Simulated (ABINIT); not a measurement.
SiO2: relaxation of cell and atoms with PBEsol

The system is SiO2.

```
Si O
1.0
     4.91497    0.00000    0.00000
    -2.45748    4.25649    0.00000
     0.00000    0.00000    5.43130
Si O
3 6
Cartesian
  2.3047 0.0000 1.8104
  -1.1523 1.9959 3.6209
  1.3051 2.2606 0.0000
  2.7648 2.4969 4.7892
  3.2374 0.6137 2.9788
  1.3702 1.1459 1.1683
  -1.0873 3.1105 2.4525
  0.7800 3.6428 0.6421
  0.3073 1.7596 4.2630
```

The cell comes from a database or a generator and needn't be the stable form of this composition.

* Program: ABINIT 10.8.3 (patched build)
* Task: relaxation of cell and atoms
* Functional: PBEsol
* Potentials or basis: JTH PAW PBE v2.0
* Cutoff: 626 eV
* k mesh: 5 × 5 × 4
* Occupations: fermi-dirac, width 0.05 eV
* Spin: no spin polarisation
* Cell freedom (optcell): 2
* Cutoff smearing ecutsm (Ha): 0.5
* Optimiser (ionmov): 22
* Force stop (Ha/bohr): 0.0001
* Fine-grid cutoff: 1224.51 eV

* Relaxed volume: 12.88 Å³/atom
* Relaxed cell: a = 4.958 Å, b = 4.958 Å, c = 5.448 Å, α = 90.00°, β = 90.00°, γ = 120.00°
* Space group after relaxing (to 0.05 Å): P3_121 (No. 152)
* Energy gained by relaxing: 0.7 meV/atom
* Ionic steps: 15
* Pressure after relaxing: 0.0 GPa
* Largest force after relaxing: 0.004 eV/Å
* Band gap on the k mesh: 5.75 eV, indirect (least direct gap 6.08 eV)

Forces on the atoms (eV/Å):
```
Si   0.004  0.000  0.000
Si  -0.002  0.003  0.000
Si  -0.002 -0.003  0.000
O    0.003  0.001 -0.003
O   -0.001 -0.003 -0.003
O   -0.002  0.002 -0.003
O   -0.002 -0.002  0.003
O   -0.001  0.003  0.003
O    0.003 -0.001  0.003
```

Step by step:
```csv
step,energy change (eV),largest force (eV/Å),pressure (GPa),volume (Å³)
1,0.0000,0.0531,1.03,113.63
2,-0.0018,0.0235,0.37,113.98
3,-0.0023,0.0273,-0.01,114.24
4,-0.0026,0.0535,-0.21,114.43
5,-0.0031,0.0456,-0.32,114.62
6,-0.0045,0.0382,-0.30,115.10
7,-0.0052,0.0163,-0.15,115.43
8,-0.0056,0.0045,0.06,115.59
9,-0.0058,0.0102,0.10,115.79
10,-0.0042,0.1761,-0.22,116.61
11,-0.0059,0.0192,0.09,115.92
12,-0.0059,0.0183,0.07,115.92
13,-0.0060,0.0134,0.01,115.96
14,-0.0060,0.0081,0.01,115.95
15,-0.0060,0.0039,0.01,115.96
```

Final structure:
```yaml
crystal:
  lattice:
    - [4.95758, 0.00000, 0.00000]
    - [-2.47879, 4.29339, 0.00000]
    - [0.00000, 0.00000, 5.44793]
  atoms:
    - { symbol: Si, position: [0.47273, 0.00000, 0.33333] }
    - { symbol: Si, position: [0.00000, 0.47273, 0.66667] }
    - { symbol: Si, position: [0.52727, 0.52727, 0.00000] }
    - { symbol: O, position: [0.84849, 0.58600, 0.87717] }
    - { symbol: O, position: [0.73751, 0.15151, 0.54383] }
    - { symbol: O, position: [0.41400, 0.26249, 0.21050] }
    - { symbol: O, position: [0.15151, 0.73751, 0.45617] }
    - { symbol: O, position: [0.58600, 0.84849, 0.12283] }
    - { symbol: O, position: [0.26249, 0.41400, 0.78950] }
```

Levels at points of the mesh, in eV from the valence-band top:
```tsv
k point	band 22	band 23	band 24	band 25	band 26	band 27
(0.00, 0.00, 0.00)	-0.60	-0.32	-0.32	5.75	9.10	9.10
(0.00, 0.00, 0.50)	-0.17	-0.17	-0.10	7.69	7.69	8.79
```

It took 11 min on 4 MPI ranks on Arm Neoverse V1 (shared host), peak memory 0.72 GiB a rank.

Caveat: the PAW data sets were made with another functional, which shifts forces and pressure a little; an odd mesh through Γ misses points on the zone boundary, where band edges often lie; the atomic spheres overlap.
